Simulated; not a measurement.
All numbers below come from DFT PBE, scalar-relativistic, plane waves, PAW. All cells share a 420 eV cutoff and Γ-centred k meshes spaced at most about 0.3 Å⁻¹ (about 0.25 or finer for metals, 2π included). No spin polarisation.

All energies are static (0 K, no zero-point motion).

Question: Which of these relaxed structures of Zr2Zn2N3 is the lowest in energy?
A.

```
Zr Zn N
1.0
     2.47455    1.42868    4.06840
    -2.47455    1.42868    4.06840
     0.00000   -2.85736    4.06840
Zr Zn N
2 2 3
Direct
  0.50000 0.50000 0.50000
  0.00000 0.00000 0.00000
  0.28125 0.28125 0.28125
  0.71875 0.71875 0.71875
  0.00000 0.00000 0.50000
  0.50000 0.00000 0.00000
  0.00000 0.50000 0.00000
```

B.

```
Zr Zn N
1.0
     3.19803    0.00000    0.00000
    -1.59902    2.76958    0.00000
     0.00000    0.00000   10.22377
Zr Zn N
2 2 3
Direct
  0.66667 0.33333 0.86555
  0.33333 0.66667 0.13445
  0.33333 0.66667 0.40575
  0.66667 0.33333 0.59425
  0.33333 0.66667 0.74664
  0.66667 0.33333 0.25337
  0.00000 0.00000 0.00000
```

C.

```
Zr Zn N
1.0
    -2.24216    2.24216    4.58852
     2.24216   -2.24216    4.58852
     2.24216    2.24216   -4.58852
Zr Zn N
2 2 3
Direct
  0.23358 0.23358 0.00000
  0.76642 0.76642 0.00000
  0.50000 0.00000 0.50000
  0.00000 0.50000 0.50000
  0.25000 0.75000 0.50000
  0.75000 0.25000 0.50000
  0.00000 0.00000 0.00000
```

D.

```
Zr Zn N
1.0
     4.34992    0.00000    0.00000
     0.00000    4.34992    0.00000
     0.00000    0.00000    6.07189
Zr Zn N
2 2 3
Direct
  0.00000 0.50000 0.68528
  0.50000 0.00000 0.68528
  0.00000 0.50000 0.17427
  0.50000 0.00000 0.17427
  0.50000 0.50000 0.53098
  0.50000 0.50000 0.77425
  0.00000 0.00000 0.68341
```

Answer: B. The next of these, C, lies 158 meV/atom higher. Forms: B P-3m1; C I4/mmm; D P4mm; A R-3m. Counting N atoms around Zn and Zr (those within 1.25 times the shortest such distance or 1.15 times the sum of covalent radii; a plus sign parts nearer from farther groups; the shortest distance is added where it exceeds 1.18 times the sum of covalent radii): B has Zr 6, Zn 3 from 2.4 Å; C has Zr 5, Zn 4; D has Zr 6, Zn 4+4 from 3.1 Å; A has Zr 6, Zn 3. D holds N–N pairs (shortest 1.48 Å) (bonds between like non-metal atoms; other contacts aren't counted). Origin: A, C and D, invented; B, reached from a Materials Project cell.

A magnetic state wasn't ruled out in cells without spin, among them P-3m1, I4/mmm, P4mm, R-3m. Cells relaxed within their symmetry can be saddle points. Some types were kept out of the candidates beforehand, so the set may lack a known form.
